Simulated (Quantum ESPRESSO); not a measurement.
The system is CrB2.

```
Cr B
1.0
     2.97000    0.00000    0.00000
    -1.48500    2.57210    0.00000
     0.00000    0.00000    3.07000
Cr B
1 2
Direct
  0.00000 0.00000 0.00000
  0.66667 0.33333 0.50000
  0.33333 0.66667 0.50000
```

Program: Quantum ESPRESSO 7.5. Alike in all runs: task single point; level PBEsol+U; potentials or basis GBRV 1.5 PBEsol; spin collinear, ferromagnetic start; cell as given; k mesh 10 × 10 × 9; cutoff (eV) 612; smearing fermi-dirac 0.05 eV.

Question: Order these runs on this cell by their pressure, lowest first.
A. U Cr d U = 5 eV
B. U Cr d U = 1 eV
C. U Cr d U = 8 eV
D. U Cr d U = 2 eV
E. U Cr d U = 6 eV

Answer: B (-3.6 GPa), D (2.0 GPa), A (18.0 GPa), E (24.3 GPa), C (34.6 GPa).

Caveats: a cell with one magnetic atom can't hold antiferromagnetic order, which such compounds often take; the U is typed as a test and isn't derived for this compound; the pressure on the cell as given is tens of GPa (some runs).

Timing: 5 timed runs behind this (PBEsol+U single point; inputs of 3 atoms) needed 21 to 27 s of wall time each (median 23 s), on 2 MPI ranks of Arm Neoverse V1. The hosts were shared with other jobs, which can slow a run.
